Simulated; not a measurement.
CO2 on the (111) surface of InAs, space group F-43m (No. 216) (top face towards +c; held atoms: 1, 2, 3, 4, 5, 6, 7, 8), one molecule per 64.7 Å². Starting structure (random tilt, lowest atom O over a hollow As-In site; the molecule's atoms stand last):

```yaml
crystal:
  lattice:
    - [8.64386, 0.00000, 0.00000]
    - [-4.32193, 7.48580, 0.00000]
    - [0.00000, 0.00000, 23.10285]
  atoms:
    - { symbol: As, position: [0.50000, 0.00000, 0.34628] }
    - { symbol: As, position: [0.50000, 0.50000, 0.34628] }
    - { symbol: As, position: [0.00000, 0.00000, 0.34628] }
    - { symbol: As, position: [0.00000, 0.50000, 0.34628] }
    - { symbol: In, position: [0.16667, 0.83333, 0.38446] }
    - { symbol: In, position: [0.16667, 0.33333, 0.38446] }
    - { symbol: In, position: [0.66667, 0.83333, 0.38446] }
    - { symbol: In, position: [0.66667, 0.33333, 0.38446] }
    - { symbol: As, position: [0.66667, 0.83333, 0.50815] }
    - { symbol: As, position: [0.66667, 0.33333, 0.50815] }
    - { symbol: As, position: [0.16667, 0.83333, 0.50815] }
    - { symbol: As, position: [0.16667, 0.33333, 0.50815] }
    - { symbol: In, position: [0.33333, 0.66667, 0.53708] }
    - { symbol: In, position: [0.33333, 0.16667, 0.53708] }
    - { symbol: In, position: [0.83333, 0.66667, 0.53708] }
    - { symbol: In, position: [0.83333, 0.16667, 0.53708] }
    - { symbol: O, position: [0.94599, 0.70209, 0.67004] }
    - { symbol: C, position: [0.97300, 0.85104, 0.65507] }
    - { symbol: O, position: [0.00000, 0.00000, 0.64009] }
```

Theory: DFT PBE+D3(BJ), scalar-relativistic, plane waves, PAW. Cutoff 420 eV; k points 3×3×1 on the computed 19-atom cell (Γ-centred); Gaussian smearing, width 0.10 eV; no spin polarisation. A dipole correction removes the field between periodic images along c.

E_ads is per molecule, from the clean relaxed slab and the free relaxed molecule; negative means bound; no zero-point or thermal terms, forces under 0.04 eV/Å, and the free molecule is spin-polarised where open-shell. Heights count from the highest slab atom.

(1) What does it relax to?

Each end is the local minimum that its start leads to.

Results:

(1) E_ads = -0.28 eV; the molecule stays whole. Final structure after 27 steps:

```
CELL_PARAMETERS angstrom
8.64386 0.00000 0.00000
-4.32193 7.48580 0.00000
0.00000 0.00000 23.10285
ATOMIC_POSITIONS crystal
As 0.50000 0.00000 0.34628
As 0.50000 0.50000 0.34628
As 0.00000 0.00000 0.34628
As 0.00000 0.50000 0.34628
In 0.16667 0.83333 0.38446
In 0.16667 0.33333 0.38446
In 0.66667 0.83333 0.38446
In 0.66667 0.33333 0.38446
As 0.68214 0.86391 0.50569
As 0.68251 0.31690 0.50574
As 0.16654 0.83338 0.50768
As 0.13597 0.31814 0.50571
In 0.34067 0.65968 0.52120
In 0.34121 0.18172 0.52085
In 0.81816 0.65824 0.52073
In 0.83344 0.16636 0.57463
O 0.93911 0.78758 0.65868
C 0.07457 0.92303 0.65847
O 0.20970 0.05881 0.65893
```

Wall time of the runs, where recorded: PBE+D3(BJ) cell relaxation (2 atoms), 4.5 s on 8 threads; PBE+D3(BJ) single point (3 runs, 3 to 19 atoms), 4.2 to 49 s each on 4 threads; PBE+D3(BJ) relaxation (4 runs, 16 to 19 atoms), 54 s to 31 min each on 4 threads. They ran on various AMD EPYC, Arm Neoverse and Intel Xeon processors. Launch command of the longest: `dft run input.yaml --threads 4 --pin off --max-ram 10240MiB --backend cpu --events-out ev --progress --plain --runs-dir out`. This isn't a like-for-like benchmark. The hosts were shared, and the program was a development build.
